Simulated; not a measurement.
# Sr: response to strain

Sr is deformed so: z strained by -4 % at fixed volume. What stress and forces result, by LAPW, PAW and all-electron datasets made for the crystal?

Program: an electronic-structure code. Level of theory: DFT r²SCAN, scalar-relativistic. These are calculated values, not measurements.

## 1. The starting structure

The structure is cubic, space group Im-3m (No. 229). Conventional cell: a = 4.804 Å, b = 4.804 Å, c = 4.804 Å, α = 90.00°, β = 90.00°, γ = 90.00°. Sr (site symmetry m-3m) is surrounded by 8 Sr at 4.16 Å.

Structure file:

```
CELL_PARAMETERS angstrom
-2.40221 2.40221 2.40221
2.40221 -2.40221 2.40221
2.40221 2.40221 -2.40221
ATOMIC_POSITIONS crystal
Sr 0.00000 0.00000 0.00000
```

## 2. The deformed structure

Space group Im-3m before, I4/mmm after.

## 3. All-electron LAPW

Input file input.yaml:

```yaml
crystal:
  lattice:
    - [-2.4517490801, 2.4517490801, 2.3061251417]
    - [2.4517490801, -2.4517490801, 2.3061251417]
    - [2.4517490801, 2.4517490801, -2.3061251417]
  atoms:
    - { symbol: Sr, position: [0.0, 0.0, 0.0] }
kpoints:
  mp_grid: { grid: [10, 10, 10] }
scf:
  occupations: { method: fermi_dirac, width: 0.05 }
hamiltonian:
  xc: r2scan
  pseudopotentials: { kind: all_electron, lapw: { basis_error: 0.0005 } }
output:
  forces: true
  stress: true
  eigenvalues: true
```

What it wrote, cut to the lines that bear on the results:

```text
LAPW: plane waves up to 4.672 Å⁻¹, error target 5.0e-4 eV per atom; small_component_spin mean_spin; Sr in spheres of 2.082 Å, 20 of its electrons in bands, Dirac shells []
[...]
Pseudopotentials: kind: all_electron
Pseudopotential: Sr, LAPW, valence charge 20, Koelling and Harmon's equation, gaussian nucleus
Functional definition: r2SCAN
[...]
Crystal: 1 atoms, lattice volume = 55.449 Å³
Basis set: ecut = 83.1496369659727 eV, 87 PW (Γ), exchange–correlation at level 3
Bands: 14, of which v1, the nominal top of the filled ones, is band 10 counted from 1 (9 counted from 0)
Symmetry: 16 space group operations
Space group: I4/mmm (ITA 139), of the structure as read, at distance tolerance 3.8e-5 Å
k-points: 102 of 1000
[...]
SCF iter   1: F=—  HF=-86533.409406 eV  |F-HF|=—  |Δ(HF+E_count)|=         —  Δρ=3.75e-3  dr2=1.41e-2  dr2_τ=2.65e-3  ethr=7.04e-5  ⟨swp⟩=3.5  Hψ=9411  notcnv=0
[...]
the basis was enlarged: its passes take 1.9 MiB over the memory plan, 1 of 1 planned eigensolver slots
[...]
SCF iter   8: F=-86533.481225 eV  HF=-86533.481225 eV  |F-HF|=1.95e-8  |Δ(HF+E_count)|=   1.94e-7  Δρ=4.40e-6  dr2=1.40e-8  dr2_τ=2.00e-11  ethr=1.27e-9  ⟨swp⟩=2.9  Hψ=4558  notcnv=0
[...]
SCF converged after 8 iterations
Free energy (F): -86533.481225 eV
[...]
E sigma→0 (E₀):  -86533.475886 eV
Entropy (-TS):   -0.010678 eV (-10.678 meV/atom)
Fermi energy:    5.938632 eV
[...]
--- Forces (eV/Å), atoms counted from 1 ---
  atom   1  Sr     0.00000000     0.00000000    -0.00000000
[...]
--- Stress (GPa, compression-positive) ---
        0.072243       0.000000       0.000000
        0.000000       0.072243      -0.000000
        0.000000      -0.000000       0.203463
  P = ⅓ Tr σ = 0.1160 GPa (1.160 kbar)
--- Band table (eV; the first three rows and the last of 102) ---
  k-point 0: bands = ["-119.7205", "-119.7201", "-119.7201", "-119.7180", "-119.7173", "-32.0384", "-13.3034", "-13.2945", "-13.2945", "2.0971", "8.4366", "8.8200", "8.8200", "9.7406"]
[...]
```

It took 7.1 s on 1 thread, shared host.

In short: pressure 0.12 GPa; no gap.

## 4. Frozen-core PAW

input.yaml, as its differences from that of step 3:

```diff
@@ -13,3 +13,3 @@
   xc: r2scan
-  pseudopotentials: { kind: all_electron, lapw: { basis_error: 0.0005 } }
+  pseudopotentials: { kind: paw }
 output:
@@ -18 +18,2 @@
   eigenvalues: true
+  efg: { contact_densities: true }
```

What it wrote, cut to the lines that bear on the results:

```text
Sr: output.efg is read without spin–orbit coupling, which moves field gradients at and beside such atoms by some per cent and up to a factor of two; PAW files take it under magnetization.noncollinear and magnetization.spin_orbit
[...]
Pseudopotentials: kind: paw
Pseudopotential: Sr, paw, valence charge 10, recommended cutoff 500 eV (meta_gga)
[... 1 set-up line as earlier in the session ...]
[...]
Crystal: 1 atoms, lattice volume = 55.449 Å³
Basis set: ecut = 500 eV, 1385 PW (Γ), exchange–correlation on 128×128×128 points (64 copies of the dense FFT grid, shifted against one another)
Bands: 9, of which v1, the nominal top of the filled ones, is band 5 counted from 1 (4 counted from 0)
[... 2 set-up lines as earlier in the session ...]
k-points: 102 of 1000
[...]
SCF converged after 6 iterations
Free energy (F): -3555.109911 eV
[...]
E sigma→0 (E₀):  -3555.104575 eV
Entropy (-TS):   -0.010672 eV (-10.672 meV/atom)
Fermi energy:    5.051578 eV
[...]
--- Forces (eV/Å), atoms counted from 1 ---
  atom   1  Sr     0.00000000     0.00000000    -0.00000000
[...]
--- Stress (GPa, compression-positive) ---
        0.074565       0.000000      -0.000000
        0.000000       0.074565      -0.000000
        0.000000      -0.000000       0.206406
  P = ⅓ Tr σ = 0.1185 GPa (1.185 kbar)
--- PAW observables at the nuclei: V_zz in 10²¹ V/m², potentials from the cell's mean, atoms counted from 1 ---
  atom   1  Sr V_zz =    +0.591445   η = 0.0000   by run symmetry: allowed
            electrostatic potential = -5503.145932 V   contact ρ = 400776.650412 e/Å³
--- Band table (eV; the first three rows and the last of 102) ---
  k-point 0: bands = ["-32.9215", "-14.1875", "-14.1785", "-14.1785", "1.2113", "7.5504", "7.9337", "7.9337", "8.8536"]
[...]
```

Wall time 9.6 s (1 thread, shared host).

This run gives: pressure 0.12 GPa; no gap; Vzz Sr 0.59 (η = 0.00) (10²¹ V/m²).

## 5. Datasets made for this crystal

input.yaml, as its differences from that of step 4:

```diff
@@ -13,3 +13,3 @@
   xc: r2scan
-  pseudopotentials: { kind: paw }
+  pseudopotentials: { kind: all_electron, datasets: crystal }
 output:
```

What it wrote, cut to the lines that bear on the results:

```text
[...]
Sr: output.efg is read without spin–orbit coupling, which moves field gradients at and beside such atoms by some per cent and up to a factor of two; PAW files take it under magnetization.noncollinear and magnetization.spin_orbit
[...]
[... 1 set-up line as earlier in the session ...]
Pseudopotential: Sr, paw, valence charge 10, recommended cutoff 200 eV (normal), Koelling and Harmon's equation, gaussian nucleus
[... 1 set-up line as earlier in the session ...]
[...]
Crystal: 1 atoms, lattice volume = 55.449 Å³
Basis set: ecut = 200 eV, 353 PW (Γ), exchange–correlation on 81×81×81 points (27 copies of the dense FFT grid, shifted against one another)
Bands: 9, of which v1, the nominal top of the filled ones, is band 5 counted from 1 (4 counted from 0)
[... 2 set-up lines as earlier in the session ...]
k-points: 102 of 1000
[...]
In the spheres:  the bands' charges fall short by 6.4e-7 e at most (sound up to 1e-3)
Fermi energy:    5.938442 eV
[...]
  The terms above E_closure are by the made datasets' own strengths, without shells solved beside the bands.
--- Forces (eV/Å), atoms counted from 1 ---
  atom   1  Sr     0.00000000     0.00000000     0.00000000
[...]
--- Stress (GPa, compression-positive) ---
        0.070164      -0.000000       0.000000
       -0.000000       0.070164      -0.000000
        0.000000       0.000000       0.201983
  P = ⅓ Tr σ = 0.1141 GPa (1.141 kbar)
--- PAW observables at the nuclei: V_zz in 10²¹ V/m², potentials from the cell's mean, atoms counted from 1 ---
  atom   1  Sr V_zz =    +0.595580   η = 0.0000   by run symmetry: allowed
            electrostatic potential = -5503.733300 V   contact ρ = 400534.777532 e/Å³
--- Band table (eV; the first three rows and the last of 102) ---
  k-point 0: bands = ["-32.0381", "-13.3031", "-13.2943", "-13.2943", "2.0976", "8.4367", "8.8199", "8.8199"]
[...]
```

Wall time 11 s (1 thread, shared host).

This run gives: pressure 0.11 GPa; no gap; Vzz Sr 0.60 (η = 0.00) (10²¹ V/m²).

## 6. Stress and forces compared

Stress (GPa, compression positive):

| method | xx | yy | zz | yz | xz | xy |
| --- | --- | --- | --- | --- | --- | --- |
| LAPW | 0.07 | 0.07 | 0.20 | 0.00 | 0.00 | 0.00 |
| PAW | 0.07 | 0.07 | 0.21 | 0.00 | 0.00 | 0.00 |
| crystal datasets | 0.07 | 0.07 | 0.20 | 0.00 | 0.00 | 0.00 |

| method | pressure (GPa) | Vzz Sr (10²¹ V/m²) | SCF cycles, all passes | time |
| --- | --- | --- | --- | --- |
| LAPW | 0.12 | – | 8 | 7.1 s |
| PAW | 0.12 | 0.59 | 6 | 9.6 s |
| crystal datasets | 0.11 | 0.60 | 9 | 11 s |

## 7. What came out

| quantity | value |
| --- | --- |
| pressure | LAPW 0.12, PAW 0.12, crystal datasets 0.11 GPa |
| largest shear or deviatoric stress (LAPW) | 0.09 GPa |

**Reading.** The largest part of the stress beyond the pressure is 0.09 GPa in size, in the zz component. No run of the undeformed cell stands beside it, so the pressure holds what the given cell had before the change. PAW: stress within 0.01 GPa of LAPW. Crystal datasets: stress within 0.01 GPa of LAPW.
